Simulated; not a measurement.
**A vibration from a frozen displacement in TiO**

All numbers below come from DFT PBEsol, scalar-relativistic, plane waves, PAW. Settings: plane waves to 420 eV, k-mesh 12×12×16 (Γ-centred), Gaussian smearing 0.15 eV. No spin polarisation. Energies are free energies at this smearing, counted from the undisturbed cell; pressure is positive in compression.

Zero of the scan (relaxed at this level; this form isn't the usual structure):

```yaml
crystal:
  lattice:
    - [4.95844, 0.00000, 0.00000]
    - [-2.47922, 4.29413, 0.00000]
    - [0.00000, 0.00000, 2.83597]
  atoms:
    - { symbol: Ti, position: [0.66667, 0.33333, 0.50000] }
    - { symbol: Ti, position: [0.33333, 0.66667, 0.50000] }
    - { symbol: Ti, position: [0.00000, 0.00000, 0.00000] }
    - { symbol: O, position: [0.60529, 0.60529, 0.00000] }
    - { symbol: O, position: [0.39471, 0.00000, 0.00000] }
    - { symbol: O, position: [0.00000, 0.39471, 0.00000] }
```

Atom 3 (Ti) is moved by x along the Cartesian unit vector (0.000, 0.000, -1.000); the cell and all other atoms stay fixed. The cell's volume is 60.38 Å³; the moved atoms weigh 47.867 u together and the others 143.731 u. Some rows repeat others by symmetry and weren't run.

```
  x (Å)  ΔE (meV/cell) total force on the moved atoms along the move (eV/Å) pressure (GPa)
-0.3000         408.28                                                2.6280          0.1719
-0.2500         286.40                                                2.2411          0.1255
-0.2000         184.69                                                1.8232          0.0853
-0.1500         104.45                                                1.3834          0.0532
-0.1000          46.59                                                0.9292          0.0298
-0.0500          11.67                                                0.4666          0.0157
 0.0000           0.00                                                0.0000          0.0110
 0.0500          11.67                                               -0.4666          0.0157
 0.1000          46.59                                               -0.9292          0.0298
 0.1500         104.45                                               -1.3834          0.0532
 0.2000         184.69                                               -1.8232          0.0853
 0.2500         286.40                                               -2.2411          0.1255
 0.3000         408.28                                               -2.6280          0.1719
```

Problem. What frequency belongs to this motion?

Solution. The force constant is k = −dF/dx = 9.332 eV/Å², from the parabola through x = -0.0500, 0 and 0.0500. In every cell the moved atoms swing against the rest, so the mass is μ = m₁m₂/(m₁ + m₂) = 35.908 u, and ν̃ = 521.5 cm⁻¹ × √(|k|/μ) = 266 cm⁻¹. The pattern needn't be a normal mode: ν̃² is then a weighted mean of the squared nonzero frequencies at the zone centre of this cell, so it lies between the lowest and the highest of them.

Problem. How far does the harmonic law reach?

Solution. At x = -0.300 Å, kx²/2 = 419.94 meV against the computed 408.28 meV (-2.8 %): the well is still close to harmonic there.

Problem. The pressure changes with x². What does that say about the frequency under compression?

Solution. With E = k(V)x²/2, k ∝ V^(−2γ) and x scaling with the cell as V^(1/3), P − P0 = −∂E/∂V = (2γ − 2/3) ΔE/V. At x = 0.1000 Å, V(P − P0) = 60.38 × 0.01882 / 160.2 eV = 7.09 meV and ΔE = 46.59 meV, so γ = 1/3 + V(P − P0)/(2ΔE) = 0.41. This is the Grüneisen parameter of the motion under uniform scaling of the cell: shrinking the cell evenly by 1 % in volume raises the frequency by about 0.41 %.

No gap shows at this level, though a semilocal functional can close a small gap that the real compound has; without a gap these slopes depend on the k mesh and the smearing.

Cost: 7 runs of about 5.8 core-minutes in all, on Arm Neoverse V1 (shared hosts).